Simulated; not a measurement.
MgSe under changes of volume

One of the cells (26.170 Å³/atom); the others are scaled copies at fixed shape and fractional positions:

```
Se Mg
1.0
     0.00000    2.96893    2.96893
     2.96893    0.00000    2.96893
     2.96893    2.96893    0.00000
Se Mg
1 1
Direct
  0.75000 0.75000 0.75000
  0.00000 0.00000 0.00000
```

The cell comes from a database or a generator and needn't be the stable form of this composition.

```yaml
Program: an electronic-structure code
Functional: PBE0
Potentials_or_basis: built-in PAW
Cutoff: "420 eV (not typed: the program's choice for these potentials)"
k_mesh: 4 × 4 × 4
Occupations: fermi-dirac, width 0.05 eV
Spin: no spin polarisation
```

| volume (Å³/atom) | energy over the lowest point (meV/atom) | pressure (GPa) | gap on the mesh (eV) |
| --- | --- | --- | --- |
| 24.600 | 21.08 | 4.0 | 4.63 |
| 25.123 | 10.11 | 2.7 | 4.52 |
| 25.646 | 3.22 | 1.5 | 4.42 |
| 26.170 | 0.00 | 0.5 | 4.32 |
| 26.693 | 0.10 | -0.5 | 4.23 |
| 27.216 | 3.23 | -1.4 | 4.14 |
| 27.740 | ? | ? | ? |

**Question.** What does the run at 27.740 Å³/atom give?

**Answer.** Energy over the lowest point 9.07 meV/atom; pressure -2.2 GPa; gap on the mesh 4.05 eV.

Worked out: A Birch-Murnaghan fit of order 3 (a polynomial in V^(-2/3)) to the other rows has its minimum at 26.41 Å³/atom with B0 = V·E''(V) = 49 GPa and B' = 4.0. It gives 9.09 meV/atom at 27.740 Å³/atom, against the run's 9.07, and -dE/dV = -2.2 GPa, against -2.2. A straight line through the other rows of the gap, of slope -4.84 eV per unit of ln V (its deformation potential), extrapolates to 4.04 eV, against the run's 4.05.

Energies are extrapolated to zero smearing.

Caveats: all runs use coarse meshes; the PAW data sets come from PBE, with cores solved anew for the run's functional, which leaves a small shift of forces and pressure; the thresholds are loose for stress.

Spin-orbit coupling on Se is left out.

Timing: 7 timed runs behind this (PBE0 single point; inputs of 2 atoms) took 9.5 to 15 s of wall time each (median 13 s), on 2 threads of Intel Xeon at 2.7 GHz. Launch command: `dft run input.yaml --threads 2 --pin off --max-ram 5632MiB --backend cpu --events-out ev --progress --plain --runs-dir out`. The hosts were shared, so the times are rough. The program was a development build.
